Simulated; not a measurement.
**What is wrong with this input? (Ti2O)**

The input below was meant for crystalline Ti2O, with PBEsol, plane waves and PAW.

```yaml
crystal:
  lattice:
    - [2.9193980238, 0.0, 0.0]
    - [-1.4596990119, 2.5282728524, 0.0]
    - [0.0, 0.0, 4.713]
  atoms:
    - { symbol: Ti, position: [0.6666666667, 0.3333333333, 0.27874] }
    - { symbol: Ti, position: [0.3333333333, 0.6666666667, 0.72126] }
    - { symbol: O, position: [0.0, 0.0, 0.0] }
basis:
  ecutwfc: 420
kpoints:
  mp_grid: { grid: [18, 18, 10] }
hamiltonian:
  xc: pbesol
scf:
  occupations: { method: fixed }
output:
  forces: true
  stress: true
  eigenvalues: true
```

Command:

```bash
dft run input.yaml --threads 1 --pin off --max-ram 2560MiB --backend cpu --events-out ev --progress --plain --runs-dir out
```

From the log (HF is the Harris–Foulkes energy, dr2 the density residual in eV):

```text
Crystal: 3 atoms, lattice volume = 34.787 Å³
Basis set: ecut = 420 eV, 687 PW (Γ), exchange–correlation on 40×40×64 points (8 copies of the dense FFT grid, shifted against one another)
Bands: 19, of which v1, the nominal top of the filled ones, is band 15 counted from 1 (14 counted from 0)
Symmetry: 12 space group operations
Space group: P-3m1 (ITA 164), of the structure as read, at distance tolerance 3.3e-5 Å
k-points: 330 of 3240
PAW frozen core: Ti, regenerated for the run's functional, and the local potential with it (the file was generated under x = pbe(κ = 0.804, μ = 0.2195), c = pbe(β = 0.0667))
PAW frozen core: O, regenerated for the run's functional, and the local potential with it (the file was generated under x = pbe(κ = 0.804, μ = 0.2195), c = pbe(β = 0.0667))
Initial density: superposition of atomic densities, corrected by the library's trained network
SCF iter   1: HF=-5511.698168 eV  Δρ=1.39e-2  dr2=6.97e-2
SCF iter   2: HF=-5511.693459 eV  Δρ=1.17e-2  dr2=5.87e-2
SCF iter   3: HF=-5511.681041 eV  Δρ=3.22e-3  dr2=2.07e-3
SCF iter   4: HF=-5511.680797 eV  Δρ=1.27e-3  dr2=2.14e-4
   ...
SCF iter   9: HF=-5511.680808 eV  Δρ=3.18e-5  dr2=2.26e-7
SCF iter  10: HF=-5511.680808 eV  Δρ=2.31e-5  dr2=1.15e-7
SCF iter  11: F=-5511.680807 eV  HF=-5511.680807 eV  Δρ=1.75e-5  dr2=6.53e-8
WARN: a fill by count may have filled part of one level: at k-index 2 the highest filled band, 16.366141 eV, and the lowest empty band, 16.366141 eV, stand 3.553e-15 eV apart, within the solve's uncertainty, 3.162e-4 eV. If they are one level, whatever splits it, however little, can move the result …
SCF 1 converged in 11 iterations: F = -5511.680807 eV  dr2 = 6.53e-8
SCF converged after 11 iterations
Free energy (F): -5511.680807 eV
E sigma→0 (E₀):  -5511.680807 eV
Fermi energy:    16.482437 eV
--- Forces (eV/Å), atoms counted from 1 ---
  atom   1  Ti    -0.00000000     0.00000000    -1.09211319
  atom   2  Ti     0.00000000    -0.00000000     1.09211319
  atom   3  O      0.00000000    -0.00000000     0.00000000
--- Stress (GPa, compression-positive) ---
        3.657752       0.000000      -0.000000
        0.000000       3.657752      -0.000000
       -0.000000      -0.000000       6.312255
  P = ⅓ Tr σ = 4.5426 GPa (45.426 kbar)
```

Task: Which fault does the input hold?
A. An SCF threshold too tight for the iterations allowed
B. Fixed occupations on a metal
C. A total moment locked at a wrong value
D. A cutoff meant in rydberg typed as eV
E. No spin polarisation on a magnet

Result: B. Bands cross the Fermi level, so no fixed count of filled bands holds at every k-point. The cure is a smearing.

Fix:

```diff
 scf:
-  occupations: { method: fixed }
+  occupations: { method: gaussian, width: 0.1 }
```

Result of the mended run: a pressure of 4.43 GPa, a largest force of 1.329 eV/Å, no gap. The faulty run's energy lay 13.9 meV per atom higher. The faulty run also carried warnings: band overlap at count; metallic iterate.

The mended run took 28 s on 1 thread of Intel(R) Xeon(R) Processor @ 2.50GHz (Skylake/Cascade Lake), with other jobs on the host, peak memory 0.47 GiB.